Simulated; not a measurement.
# Rb2SnCl6 in 4 trial structures

Rb2SnCl6 was placed in 4 structures, taken from a database of computed structures, borrowed from other compounds or built from prototypes, and relaxed with PBEsol and then r2SCAN+rVV10, symmetry kept. Energies are static, from a final single point; gaps are the least over its mesh and special points. Computed values for non-magnetic cells; some structures come from databases, others from prototypes and may be hypothetical.

```csv
start,ends in,volume (Å³/atom),"energy, r2SCAN+rVV10 (meV/atom)","gap, r2SCAN+rVV10 (eV)",shaken (PBEsol)
Li2ZrF6 type (No. 162),P-31m,33.17,135,3.33,not tested
V2CdO6 type (No. 12),C2/m,32.02,343,0.37,not tested
database cell Fm-3m (9 atoms),Fm-3m,27.92,0,2.93,not tested
Ba2ZnF6 type (No. 139),I4/mmm,29.37,318,metal,not tested
```
Energies count from the lowest cell; the last column tells what a randomly displaced small cell does when relaxed without symmetry, which tests only the distortions that fit it.

Of the symmetric cells the lowest is the one started from database cell Fm-3m (9 atoms), which ends in Fm-3m (No. 225), 135 meV an atom below the next (Li2ZrF6 type (No. 162)). Other structures, not tried here, could lie lower.

The cells in order of energy (the first three):
- database cell Fm-3m (9 atoms): Fm-3m, 27.92 Å³ an atom. Rb is surrounded by 12 Cl at 3.54 Å; Sn is surrounded by 6 Cl at 2.44 Å; Cl is surrounded by 1 Sn at 2.44 Å and 4 Rb at 3.54 Å.
- Li2ZrF6 type (No. 162): P-31m, 33.17 Å³ an atom. Rb is surrounded by 6 Cl at 3.24 Å; Sn is surrounded by 6 Cl at 2.45 Å; Cl is surrounded by 1 Sn at 2.45 Å and 2 Rb at 3.24 Å.
- Ba2ZnF6 type (No. 139): I4/mmm, 29.37 Å³ an atom. Rb is surrounded by 4 Cl at 3.16 Å; Sn is surrounded by 6 Cl at 2.35–2.62 Å; Cl is surrounded by 1 Sn at 2.35 Å; Cl is surrounded by 2 Sn at 2.62 Å; Cl is surrounded by 4 Rb at 3.16 Å.

The lowest symmetric cell:
```
Rb Sn Cl
1.0
     0.00000    5.00857    5.00857
     5.00857    0.00000    5.00857
     5.00857    5.00857    0.00000
Rb Sn Cl
2 1 6
Direct
  0.25000 0.25000 0.25000
  0.75000 0.75000 0.75000
  0.00000 0.00000 0.00000
  0.75613 0.24387 0.75613
  0.24387 0.24387 0.75613
  0.75613 0.75613 0.24387
  0.24387 0.75613 0.24387
  0.24387 0.75613 0.75613
  0.75613 0.24387 0.24387
```

No spin-orbit coupling is included; it can move band edges with weight on the heavy atoms by tenths of an eV.

Wall times with 9 atoms in the input: r2SCAN+rVV10 single point (4 runs), 15 to 40 s each; PBEsol relaxation (4 runs), 6.5 s to 2.4 min each; r2SCAN+rVV10 relaxation (4 runs), 37 s to 3.9 min each. They ran on 4 threads of various Arm Neoverse and Intel Xeon processors. Launch command: `dft run input.yaml --threads 4 --pin off --max-ram 4608MiB --backend cpu --events-out ev --progress --plain --runs-dir out`. This isn't a like-for-like benchmark. The hosts were shared, and the program was a development build.
